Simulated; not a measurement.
**WP2 (P2W-type): zero-pressure volume and bulk modulus with BLYP + D3(BJ)**

An exercise on one series of results from a longer session: the logs are not shown, and one member is left open.

Program: an electronic-structure code. Level of theory: DFT BLYP + D3(BJ), scalar-relativistic, plane waves, PAW. These are calculated values, not measurements.

1 further run of the same task is left out (it didn't finish). Runs told in other sessions of the task aren't counted.

### The structure to begin with

The structure is orthorhombic, space group Cmc2_1 (No. 36). The conventional cell has a = 3.168 Å, b = 11.160 Å, c = 4.969 Å, α = 90.00°, β = 90.00°, γ = 90.00°. Around P (site symmetry m) lie 1 P at 2.16 Å and 4 W at 2.48 to 2.49 Å. P (site symmetry m) is surrounded by 1 P at 2.16 Å and 3 W at 2.49 Å. W (site symmetry m) is surrounded by 7 P at 2.48 to 2.49 Å.

Structure file:

```cif
data_structure
_symmetry_space_group_name_H-M 'P 1'
_symmetry_Int_Tables_number 1
_cell_length_a 5.8002
_cell_length_b 5.8002
_cell_length_c 4.9690
_cell_angle_alpha 90.000
_cell_angle_beta 90.000
_cell_angle_gamma 148.307
_cell_volume 87.83
loop_
_atom_site_label
_atom_site_type_symbol
_atom_site_fract_x
_atom_site_fract_y
_atom_site_fract_z
_atom_site_occupancy
P1 P 0.57020 0.42980 0.38311 1
P2 P 0.42980 0.57020 0.88311 1
P3 P 0.70258 0.29742 0.70030 1
P4 P 0.29742 0.70258 0.20030 1
W1 W 0.90688 0.09312 0.49959 1
W2 W 0.09312 0.90688 0.99959 1
```

An earlier run on this cell at PBE gave 3.52 GPa at 14.638 Å³/atom (8×8×6 mesh), metallic. The cell is compressed at this level.

Set-up of the first run:

input.yaml

```yaml
crystal:
  lattice:
    - [1.583827705, -5.5798176391, 0.0]
    - [1.583827705, 5.5798176391, 0.0]
    - [0.0, 0.0, 4.9689901256]
  atoms:
    - { symbol: P, position: [0.5701967709, 0.4298032291, 0.3831095883] }
    - { symbol: P, position: [0.4298032291, 0.5701967709, 0.8831095883] }
    - { symbol: P, position: [0.7025802561, 0.2974197439, 0.7002963022] }
    - { symbol: P, position: [0.2974197439, 0.7025802561, 0.2002963022] }
    - { symbol: W, position: [0.9068795447, 0.0931204553, 0.4995941095] }
    - { symbol: W, position: [0.0931204553, 0.9068795447, -0.0004058905] }
basis:
  ecutwfc: 420
  ecutrho_ratio: 4
kpoints:
  mp_grid: { grid: [8, 8, 6] }
hamiltonian:
  xc: blyp
  dispersion: d3bj
scf:
  occupations: { method: gaussian, width: 0.05 }
output:
  forces: true
  stress: true
  eigenvalues: true
relax:
  f_tol: 0.02
  max_steps: 40
  cell: { stress_tol: 0.2, fix: [volume] }
```

The run is started by

```bash
> dft run input.yaml --threads 4 --pin off --max-ram 8192MiB --backend cpu --events-out ev --progress --plain --runs-dir out
```

Among the steps run: At the given cell; Stepping to 14.579 Å³/atom; Stepping to 14.613 Å³/atom; Volume × 0.98 of the new zero; Volume × 1.02 of the new zero; Volume × 0.96 of the new zero; Volume × 1.04 of the new zero.

One table of the session follows, with a row left open; its other results are not shown here.

It belongs to the step «Energy and pressure against volume». 

| volume (Å³/atom) | energy (meV/atom) | pressure (GPa) |
| --- | --- | --- |
| 14.029 | 14.99 | 8.50 |
| 14.321 | 3.62 | 4.03 |
| 14.613 | 0.00 | 0.00 |
| 14.905 | ? | ? |
| 15.198 | 13.05 | -6.92 |

Q: Estimate the row for volume (Å³/atom) = 14.905 from the others.

Worked estimate for «energy (meV/atom)». A straight line through the neighbours (14.613, 0.00) and (15.198, 13.05) gives 0.00 + (13.05 − 0.00) × (14.905 − 14.613) / (15.198 − 14.613) = 6.51; a parabola fitted to 3 rows on both sides gives 3.13.

**Answer.** energy (meV/atom): 3.37; pressure (GPa): -3.64. In «energy (meV/atom)» the line misses by +3.14 and the parabola by -0.24.

Run times: 8 of the runs behind this (inputs of 6 atoms) took 22 to 31 s of wall time each (median 28 s), on 4 threads of Arm Neoverse V2. For example: PBE fixed-volume relaxation, 22 s. The hosts were shared with other jobs. The program was a development build.
